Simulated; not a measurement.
TaN: the change of pressure and largest V_zz with volume scale

All results are calculated. Periodic Kohn-Sham DFT of a crystal at fixed atoms, scaled to volume_scale times the given cell; pressure positive in compression, energy less spherical unpolarised free atoms, largest_vzz the field gradient of largest size among the nuclei.

The cell before it is scaled or strained (space group P-62m, No. 189):
```
cell vectors (Å)
   5.1960     0.0000     0.0000
  -2.5980     4.4999     0.0000
   0.0000     0.0000     2.9110
atoms (fractions of the cell vectors)
Ta  0.33333  0.66667  0.50000
Ta  0.66667  0.33333  0.50000
Ta  0.00000  0.00000  0.00000
N   0.39285  0.00000  0.00000
N   0.60715  0.60715  0.00000
N   0.00000  0.39285  0.00000
```

Settings of every row: method frozen-core PAW; functional PBE; relativity scalar; k mesh 6x6x9; filling fermi-dirac; smearing width 0.01 eV; wave cutoff 420 eV; paw set soft_2.

Atom start moment: 0 on all atoms.

Limits: field gradient without spin-orbit coupling on heavy atoms; no gap: field gradients move with the k mesh; no spin-orbit coupling on heavy atoms.

```
row  volume scale  V (Å³/atom)  pressure (GPa)  largest V_zz (1e21 V/m^2)
  1          0.94       10.663               ?                          ?
  2          0.96        10.89          19.757                    -21.141
  3          0.98       11.117          11.955                      -20.4
  4          0.99        11.23           8.347                    -20.049
  5             1       11.344           4.922                    -19.705
  6          1.01       11.457           1.672                    -19.367
  7          1.02       11.571          -1.414                    -19.039
  8          1.04       11.798          -7.124                    -18.407
  9          1.06       12.025         -12.269                    -17.808
```

Question: what pressure and largest V_zz should row 1 give?

Worked fit of pressure. Take u = (V_r/V)^(2/3) − 1 with V_r = 11.401 Å³ an atom, which is twice the finite (Eulerian) strain; such expansions in the strain, on which the Birch-Murnaghan equation of state is built, carry the rest volume and the bulk modulus. The shown rows have u = 0.03104, 0.01696, 0.01013, 0.00335, -0.00326, -0.00982, -0.02256, -0.0349. Least squares give pressure = 3.2621 + 490.468 × u + 1310.69 × u² GPa; a straight line predicts inner rows, each left out in turn, worse (root mean square 0.43 against 0.014 GPa). The rows lie off it by 0.008, -0.002, -0.018, 0.002, -0.005, 0.014, 0.012, -0.010 (root mean square 0.01 GPa). The pressure vanishes at u = -0.0068, or V = 11.52 Å³ an atom, and there the bulk modulus at fixed shape and fractions is B = −V dP/dV = (2/3)(1 + u) dP/du = 313 GPa. Letting shape and atoms relax would as a rule lower it, by much in layered, chain or molecular crystals. The withheld row has u = 0.04562, so the fit gives 3.2621 + 490.468 × (0.04562) + 1310.69 × (0.04562)² = 28.365 GPa.

The calculation gave 28.42 GPa. The fit lies 0.055 GPa (0.14 % of the column's range) below it; its largest miss of a shown row is 0.018 GPa. This row lies beyond the range of the fit.

Worked fit of largest V_zz. Take t = volume scale − 1. The shown rows have t = -0.04, -0.02, -0.01, 0, 0.01, 0.02, 0.04, 0.06. Least squares give largest V_zz = −19.7038 + 34.157 × t − 42.94 × t² 1e21 V/m^2; a straight line predicts inner rows, each left out in turn, worse (root mean square 0.032 against 0.0024 1e21 V/m^2). The rows lie off it by -0.002, 0.004, 0.001, -0.001, 0.000, -0.001, -0.001, 0.001. The withheld row has t = -0.06, so the fit gives −19.7038 + 34.157 × (-0.06) − 42.94 × (-0.06)² = -21.908 1e21 V/m^2.

The calculation gave -21.928 1e21 V/m^2. The fit lies 0.020 1e21 V/m^2 (0.49 % of the column's range) above it; its largest miss of a shown row is 0.004 1e21 V/m^2. This row lies beyond the range of the fit.

Cost: 9 timed runs behind this (inputs of 6 atoms) took 3.4 to 47 s of wall time each (median 5 s), on 2 threads of Arm Neoverse V1 or Intel Xeon 6975P-C (Granite Rapids). Launch command: `dft run input.yaml --threads 2 --pin off --max-ram 6144MiB --backend cpu --events-out ev --progress --plain --runs-dir out`. The hosts were shared, so the times are rough. The program was a development build.
